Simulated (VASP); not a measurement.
# CsI (Fm-3m) in VASP: notebook

One crystal, CsI, is run at these levels: PBEsol; tasks: single point.

Everything below comes from runs of VASP 6.6.1. Logs are shortened: lines on timing, memory, paths and dates and some standing lists are left out, and cuts for length are marked.

## 1. Starting point

The structure is cubic, space group Fm-3m (No. 225). Conventional cell: a = 7.810 Å, b = 7.810 Å, c = 7.810 Å, α = 90.00°, β = 90.00°, γ = 90.00°. Cs (site symmetry m-3m) has 6 I at 3.91 Å as nearest neighbours. Around I (site symmetry m-3m) lie 6 Cs at 3.91 Å.

The cell comes from a database or a generator and needn't be the stable form of this composition.

## 2. Single point, PBEsol

File INCAR:

```
PREC     = Accurate       # precision mode
ENCUT    = 460            # plane-wave cutoff, eV
EDIFF    = 1E-6           # SCF threshold, eV
ISMEAR   = 0              # smearing method
SIGMA    = 0.05           # smearing width, eV
LREAL    = Auto         
LASPH    = T              # aspherical terms in the spheres
NELM     = 100            # most SCF steps
ALGO     = Normal         # electronic algorithm
ISIF     = 2              # what is computed and relaxed
LWAVE    = F              # write WAVECAR
LCHARG   = F              # write CHGCAR
GGA      = PS             # functional
ADDGRID  = F
```

File KPOINTS:

```
regular mesh
0
Gamma
  4 4 4
```

File POSCAR:

```
CsI
1.0
    0.0000000000      3.9050812520      3.9050812520
    3.9050812520      0.0000000000      3.9050812520
    3.9050812520      3.9050812520      0.0000000000
Cs I
1 1
Direct
    0.0068730000      0.0052240000      0.0037130000
    0.4739350000      0.5114000000      0.5078310000
```

Potentials or basis: VASP PAW PBE potentials, release 64 (Cs_sv, I).

Run with:

```bash
$ cat potpaw_PBE.64/Cs_sv/POTCAR potpaw_PBE.64/I/POTCAR > POTCAR
$ mpirun -np 1 vasp_std > vasp.out
```

OUTCAR:

```text
PREC = Accurate
   ENCUT = 460
   EDIFF = 1E-6
   ISMEAR = 0
   LREAL = Auto
   LASPH = T
   NELM = 100
   ISIF = 2
   GGA = PS

 Found     36 irreducible k-points:

 Following reciprocal coordinates:
            Coordinates               Weight
  0.000000  0.000000  0.000000      1.000000
  0.250000  0.000000  0.000000      2.000000
  0.000000  0.250000  0.000000      2.000000
  0.000000  0.000000  0.250000      2.000000
  0.250000  0.250000  0.250000      2.000000
  0.500000  0.000000  0.000000      1.000000
   k-points           NKPTS =     36   k-points in BZ     NKDIM =     36   number of bands    NBANDS=     12
   number of dos      NEDOS =    301   number of ions     NIONS =      2
   total plane-waves  NPLWV =  64000
   dimension x,y,z NGX =    40 NGY =   40 NGZ =   40
   dimension x,y,z NGXF=    80 NGYF=   80 NGZF=   80
   ions per type =               1   1
   NGX,Y,Z   is equivalent  to a cutoff of  12.04, 12.04, 12.04 a.u.
   NGXF,Y,Z  is equivalent  to a cutoff of  24.08, 24.08, 24.08 a.u.
 SYSTEM =  unknown system
   PREC   = accura    normal or accurate (medium, high low for compatibility)
   ISTART =      0    job   : 0-new  1-cont  2-samecut
   ICHARG =      2    charge: 1-file 2-atom 10-const
   ISPIN  =      1    spin polarized calculation?
   LNONCOLLINEAR =      F non collinear calculations
   LSORBIT =      F    spin-orbit coupling
   LASPH  =      T    aspherical Exc in radial PAW
   ENCUT  =  460.0 eV  33.81 Ry    5.81 a.u.   9.66  9.66  9.66*2*pi/ulx,y,z
   NELM   =    100;   NELMIN=  2; NELMDL= -5     # of ELM steps
   EDIFF  = 0.1E-05   stopping-criterion for ELM
   LREAL  =      T    real-space projection
   EDIFFG = 0.1E-04   stopping-criterion for IOM
   NSW    =      0    number of steps for IOM
   IBRION =     -1    ionic relax: 0-MD 1-quasi-New 2-CG
   NFREE  =      0    steps in history (QN), initial steepest desc. (CG)
   ISIF   =      2    stress and relaxation
   ISYM   =      2    0-nonsym 1-usesym 2-fastsym
   POTIM  = 0.5000    time-step for ionic-motion
   TEBEG  =    0.0;   TEEND  =   0.0 temperature during run
   PSTRESS=    0.0 pullay stress
   NELECT =      16.0000    total number of electrons
   NUPDOWN=      -1.0000    fix difference up-down
   EMIN   =  10.00;   EMAX   =-10.00  energy-range for DOS
   EFERMI =   0.00;   METHOD = LEGACY
   ISMEAR =     0;   SIGMA  =   0.05  broadening in eV -4-tet -1-fermi 0-gaus
   EFERMI_NEDOS =   21; number of points for ismear=-14 and -15
   IALGO  =     38    algorithm
   IMIX   =      4    mixing-type and parameters
     AMIX     =   0.40;   BMIX     =  1.00
     AMIX_MAG =   1.60;   BMIX_MAG =  1.00
  volume/ion in A,a.u.               =      59.55       401.87
  Fermi-wavevector in a.u.,A,eV,Ry     =   0.838445  1.584432  9.564767  0.702991
  Thomas-Fermi vector in A             =   1.952501
   LORBIT       =      0    0 simple, 1 ext, 2 COOP (PROOUT), +10 PAW based schemes
   GGA     = PS    functional components
   LHFCALC =     F    Hartree Fock is set to
   AEXX    =    0.0000 exact exchange contribution
   IVDW    =     0    specifies the selected vdW correction
   LEPSILON=     F    determine dielectric tensor
   LRPA    =     F    only Hartree local field effects (RPA)
 non-spin polarized calculation
 Gauss-broadening in eV      SIGMA  =   0.05
  energy-cutoff  :      460.00
  volume of cell :      119.10
 maximum number of plane-waves:      2698
 NGX is ok and might be reduce to    40
   NGX = 19   NGY = 19   NGZ = 19

 number of electron      16.0000000 magnetization

 Free energy of the ion-electron system (eV)
  ---------------------------------------------------
  ext. energy  EPLUGINS =         0.00000000
  ---------------------------------------------------
  free energy    TOTEN  =        -5.74710761 eV

  energy without entropy =       -5.74710761  energy(sigma->0) =       -5.74710761

 E-fermi :  -0.6386     XC(G=0):  -6.8714

 val. band max:       -0.8573591585   @ k =   0.0000   0.0000   0.0000
 cond. band min:       2.9265176203   @ k =   0.0000   0.0000   0.0000
 fundamental gap:      3.7838767788
 Fermi energy:        -0.6385954258

 k-point     1 :       0.0000    0.0000    0.0000
  band No.  band energies     occupation
      1     -20.7921      2.00000
      2     -11.0728      2.00000
      3      -7.5746      2.00000
      4      -7.5724      2.00000
      5      -7.5708      2.00000
      6      -0.8585      2.00000
      7      -0.8576      2.00000
      8      -0.8574      2.00000
      9       2.9265      0.00000
     10       4.7623      0.00000
     11       4.7755      0.00000
     12       4.7935      0.00000

 k-point     2 :       0.2500    0.0000    0.0000
  band No.  band energies     occupation
      1     -20.7884      2.00000
      2     -11.0914      2.00000
      3      -7.5765      2.00000
      4      -7.5749      2.00000
      5      -7.5516      2.00000
      6      -1.2999      2.00000
      7      -1.0318      2.00000
      8      -1.0314      2.00000
      9       3.9709      0.00000
     10       4.8202      0.00000
     11       5.3269      0.00000
     12       5.3326      0.00000

 k-point     3 :       0.0000    0.2500    0.0000
  band No.  band energies     occupation
      1     -20.7883      2.00000
      2     -11.0926      2.00000
      3      -7.5788      2.00000
      4      -7.5750      2.00000
      5      -7.5482      2.00000
      6      -1.3008      2.00000
      7      -1.0291      2.00000
      8      -1.0236      2.00000
      9       3.9750      0.00000
     10       4.7747      0.00000
     11       5.3104      0.00000
     12       5.3254      0.00000

 k-point     4 :       0.0000    0.0000    0.2500
  band No.  band energies     occupation
      1     -20.7883      2.00000
      2     -11.0926      2.00000
      3      -7.5789      2.00000
      4      -7.5750      2.00000
      5      -7.5482      2.00000
      6      -1.3008      2.00000
      7      -1.0290      2.00000
      8      -1.0234      2.00000
      9       3.9751      0.00000
     10       4.7738      0.00000
     11       5.3101      0.00000
     12       5.3253      0.00000

 k-point     5 :       0.2500    0.2500    0.2500
  band No.  band energies     occupation
      1     -20.7884      2.00000
      2     -11.0920      2.00000
      3      -7.5767      2.00000
      4      -7.5762      2.00000
      5      -7.5496      2.00000
      6      -1.3005      2.00000
      7      -1.0301      2.00000
      8      -1.0273      2.00000
      9       3.9730      0.00000
     10       4.7953      0.00000
     11       5.3158      0.00000
     12       5.3305      0.00000

 k-point     6 :       0.5000    0.0000    0.0000
  band No.  band energies     occupation
      1     -20.7846      2.00000
      2     -11.1097      2.00000
      3      -7.5783      2.00000
      4      -7.5764      2.00000
      5      -7.5336      2.00000
      6      -1.6402      2.00000
      7      -1.1890      2.00000
      8      -1.1884      2.00000
      9       4.8967      0.00000
     10       5.4474      0.00000
     11       6.4456      0.00000
     12       6.4664      0.00000

 [... further k-points ...]

------------------------ aborting loop because EDIFF is reached ----------------------------------------

  FORCE on cell =-STRESS in cart. coord.  units (eV):
  Direction    XX          YY          ZZ          XY          YZ          ZX
  --------------------------------------------------------------------------------------
  -------------------------------------------------------------------------------------
  Total       -0.3914666     -0.3244808     -0.3351950      0.0062568     -0.0142151      0.0061545
  in kB       -5.2660513     -4.3649510     -4.5090792      0.0841671     -0.1912237      0.0827908
  external PRESSURE =      -4.7133605 kB  Pullay stress =       0.0000000 kB

 VOLUME and BASIS-vectors are now :
 -----------------------------------------------------------------------------
  energy-cutoff  :      460.00
  volume of cell :      119.10
      direct lattice vectors                 reciprocal lattice vectors
     0.000000000  3.905081252  3.905081252    -0.128038309  0.128038309  0.128038309
     3.905081252  0.000000000  3.905081252     0.128038309 -0.128038309  0.128038309
     3.905081252  3.905081252  0.000000000     0.128038309  0.128038309 -0.128038309

 POSITION                                       TOTAL-FORCE (eV/Angst)
 -----------------------------------------------------------------------------------
      0.03490      0.04134      0.04724         0.024445     -0.073843     -0.066089
      3.98018      3.83388      3.84781        -0.024445      0.073843      0.066089
 -----------------------------------------------------------------------------------
    total drift:                                0.000726      0.000953     -0.003032

  FREE ENERGIE OF THE ION-ELECTRON SYSTEM (eV)
  ---------------------------------------------------
  free  energy   TOTEN  =        -5.7471076114 eV

  energy  without entropy=       -5.7471076114  energy(sigma->0) =       -5.74710761
```

Run time: 23 s. Hardware: 1 thread of Intel Xeon 6975P-C (Granite Rapids), shared host; peak memory 0.23 GiB.

The run converged, but some of its settings lie outside the range that counts as converged, so its numbers aren't taken as properties of the crystal.

Results:

- Free energy: -5.7471 eV
- Pressure: -0.5 GPa
- Largest force: 0.102 eV/Å
- Band gap on the k mesh: 3.78 eV, direct

Caveat: the PAW data sets were made with another functional, which shifts forces and pressure a little; spin-orbit coupling is left out, which moves the levels of the heavy elements.

## 3. Single point, PBEsol

INCAR: that of step 2 with these lines changed.

```diff
@@ -2,6 +2,6 @@
 ENCUT    = 460            # plane-wave cutoff, eV
-EDIFF    = 1E-6           # SCF threshold, eV
+EDIFF    = 0.01           # SCF threshold, eV
 ISMEAR   = 0              # smearing method
 SIGMA    = 0.05           # smearing width, eV
-LREAL    = Auto         
+LREAL    = F              # projectors in reciprocal space
 LASPH    = T              # aspherical terms in the spheres
```

KPOINTS is that of step 2.

File POSCAR:

```
CsI
1.0
    0.0000000000      3.9050812520      3.9050812520
    3.9050812520      0.0000000000      3.9050812520
    3.9050812520      3.9050812520      0.0000000000
Cs I
1 1
Direct
    0.0000000000      0.0000000000      0.0000000000
    0.5000000000      0.5000000000      0.5000000000
```

Potentials or basis: VASP PAW PBE potentials, release 64 (Cs_sv, I).

Run with:

```bash
$ cat potpaw_PBE.64/Cs_sv/POTCAR potpaw_PBE.64/I/POTCAR > POTCAR
$ mpirun -np 1 vasp_std > vasp.out
```

OUTCAR:

```text
PREC = Accurate
   ENCUT = 460
   EDIFF = 0.01
   ISMEAR = 0
   LREAL = F
   LASPH = T
   NELM = 100
   ISIF = 2
   GGA = PS

 Found      8 irreducible k-points:

 Following reciprocal coordinates:
            Coordinates               Weight
  0.000000  0.000000  0.000000      1.000000
  0.250000  0.000000  0.000000      8.000000
  0.500000  0.000000  0.000000      4.000000
  0.250000  0.250000  0.000000      6.000000
  0.500000  0.250000  0.000000     24.000000
 -0.250000  0.250000  0.000000     12.000000
   k-points           NKPTS =      8   k-points in BZ     NKDIM =      8   number of bands    NBANDS=     12
   number of dos      NEDOS =    301   number of ions     NIONS =      2
   total plane-waves  NPLWV =  64000
   dimension x,y,z NGX =    40 NGY =   40 NGZ =   40
   dimension x,y,z NGXF=    80 NGYF=   80 NGZF=   80
   ions per type =               1   1
   NGX,Y,Z   is equivalent  to a cutoff of  12.04, 12.04, 12.04 a.u.
   NGXF,Y,Z  is equivalent  to a cutoff of  24.08, 24.08, 24.08 a.u.
 SYSTEM =  unknown system
   PREC   = accura    normal or accurate (medium, high low for compatibility)
   ISTART =      0    job   : 0-new  1-cont  2-samecut
   ICHARG =      2    charge: 1-file 2-atom 10-const
   ISPIN  =      1    spin polarized calculation?
   LNONCOLLINEAR =      F non collinear calculations
   LSORBIT =      F    spin-orbit coupling
   LASPH  =      T    aspherical Exc in radial PAW
   ENCUT  =  460.0 eV  33.81 Ry    5.81 a.u.   9.66  9.66  9.66*2*pi/ulx,y,z
   NELM   =    100;   NELMIN=  2; NELMDL= -5     # of ELM steps
   EDIFF  = 0.1E-01   stopping-criterion for ELM
   LREAL  =      F    real-space projection
   EDIFFG = 0.1E+00   stopping-criterion for IOM
   NSW    =      0    number of steps for IOM
   IBRION =     -1    ionic relax: 0-MD 1-quasi-New 2-CG
   NFREE  =      0    steps in history (QN), initial steepest desc. (CG)
   ISIF   =      2    stress and relaxation
   ISYM   =      2    0-nonsym 1-usesym 2-fastsym
   POTIM  = 0.5000    time-step for ionic-motion
   TEBEG  =    0.0;   TEEND  =   0.0 temperature during run
   PSTRESS=    0.0 pullay stress
   NELECT =      16.0000    total number of electrons
   NUPDOWN=      -1.0000    fix difference up-down
   EMIN   =  10.00;   EMAX   =-10.00  energy-range for DOS
   EFERMI =   0.00;   METHOD = LEGACY
   ISMEAR =     0;   SIGMA  =   0.05  broadening in eV -4-tet -1-fermi 0-gaus
[... 18 lines left out ...]
  volume of cell :      119.10
 maximum number of plane-waves:      2698
 NGX is ok and might be reduce to    40
   NGX = 19   NGY = 19   NGZ = 19

 number of electron      15.9999997 magnetization

 Free energy of the ion-electron system (eV)
  ---------------------------------------------------
  ext. energy  EPLUGINS =         0.00000000
  ---------------------------------------------------
  free energy    TOTEN  =        -5.75442087 eV

  energy without entropy =       -5.75442087  energy(sigma->0) =       -5.75442087

 E-fermi :  -0.6120     XC(G=0):  -6.8837

 val. band max:       -0.8426192870   @ k =   0.0000   0.0000   0.0000
 cond. band min:       2.9102832514   @ k =   0.0000   0.0000   0.0000
 fundamental gap:      3.7529025384
 Fermi energy:        -0.6119733484

 k-point     1 :       0.0000    0.0000    0.0000
  band No.  band energies     occupation
      1     -20.8109      2.00000
      2     -11.0593      2.00000
      3      -7.5877      2.00000
      4      -7.5877      2.00000
      5      -7.5877      2.00000
      6      -0.8426      2.00000
      7      -0.8426      2.00000
      8      -0.8426      2.00000
      9       2.9103      0.00000
     10       4.7590      0.00000
     11       4.7590      0.00000
     12       4.7590      0.00000
[... 61 lines left out ...]
 k-point     6 :      -0.2500    0.2500    0.0000
  band No.  band energies     occupation
      1     -20.8035      2.00000
      2     -11.0771      2.00000
      3      -7.6604      2.00000
      4      -7.5919      2.00000
      5      -7.5629      2.00000
      6      -1.4766      2.00000
      7      -1.1627      2.00000
      8      -1.0127      2.00000
      9       4.7449      0.00000
     10       4.8534      0.00000
     11       5.7826      0.00000
     12       5.9479      0.00000

 [... further k-points ...]

------------------------ aborting loop because EDIFF is reached ----------------------------------------

  FORCE on cell =-STRESS in cart. coord.  units (eV):
  Direction    XX          YY          ZZ          XY          YZ          ZX
  --------------------------------------------------------------------------------------
  -------------------------------------------------------------------------------------
  Total       -0.3943638     -0.3943638     -0.3943638      0.0000000     -0.0000000      0.0000000
  in kB       -5.3050244     -5.3050244     -5.3050244      0.0000000     -0.0000000      0.0000000
  external PRESSURE =      -5.3050244 kB  Pullay stress =       0.0000000 kB

 VOLUME and BASIS-vectors are now :
 -----------------------------------------------------------------------------
  energy-cutoff  :      460.00
  volume of cell :      119.10
      direct lattice vectors                 reciprocal lattice vectors
     0.000000000  3.905081252  3.905081252    -0.128038309  0.128038309  0.128038309
     3.905081252  0.000000000  3.905081252     0.128038309 -0.128038309  0.128038309
     3.905081252  3.905081252  0.000000000     0.128038309  0.128038309 -0.128038309

 POSITION                                       TOTAL-FORCE (eV/Angst)
 -----------------------------------------------------------------------------------
      0.00000      0.00000      0.00000         0.000000      0.000000     -0.000000
      3.90508      3.90508      3.90508        -0.000000     -0.000000      0.000000
 -----------------------------------------------------------------------------------
    total drift:                                0.000000     -0.000000     -0.000000

  FREE ENERGIE OF THE ION-ELECTRON SYSTEM (eV)
  ---------------------------------------------------
  free  energy   TOTEN  =        -5.7544208660 eV

  energy  without entropy=       -5.7544208660  energy(sigma->0) =       -5.75442087
```

OSZICAR:

```text
N       E                     dE             d eps       ncg     rms          rms(c)
DAV:   1     0.858114584761E+02    0.85811E+02   -0.55641E+03   192   0.982E+02
DAV:   2     0.143351583435E+01   -0.84378E+02   -0.80718E+02   304   0.155E+02
DAV:   3    -0.577451892087E+01   -0.72080E+01   -0.71886E+01   228   0.516E+01
DAV:   4    -0.589197848615E+01   -0.11746E+00   -0.11742E+00   240   0.804E+00
DAV:   5    -0.589347367102E+01   -0.14952E-02   -0.14948E-02   188   0.104E+00    0.141E+00
DAV:   6    -0.575664229607E+01    0.13683E+00   -0.19716E-01   216   0.198E+00    0.991E-01
DAV:   7    -0.574198129828E+01    0.14661E-01   -0.14989E-01   224   0.170E+00    0.583E-01
DAV:   8    -0.575306096808E+01   -0.11080E-01   -0.13892E-02   168   0.736E-01    0.726E-02
DAV:   9    -0.575442086599E+01   -0.13599E-02   -0.26005E-03   136   0.297E-01
   1 F= -.57544209E+01 E0= -.57544209E+01  d E =-.758485E-12
```

Run time: 4.3 s. Hardware: 1 thread of Intel Xeon 6975P-C (Granite Rapids), shared host; peak memory 0.23 GiB.

The run converged, but some of its settings lie outside the range that counts as converged, so its numbers aren't taken as properties of the crystal.

What came out:

| Item | Value |
| --- | --- |
| Free energy | -5.7544 eV |
| Pressure | -0.5 GPa |
| Band gap on the k mesh | 3.75 eV, direct |

Caveat: the PAW data sets were made with another functional, which shifts forces and pressure a little; spin-orbit coupling is left out, which moves the levels of the heavy elements.
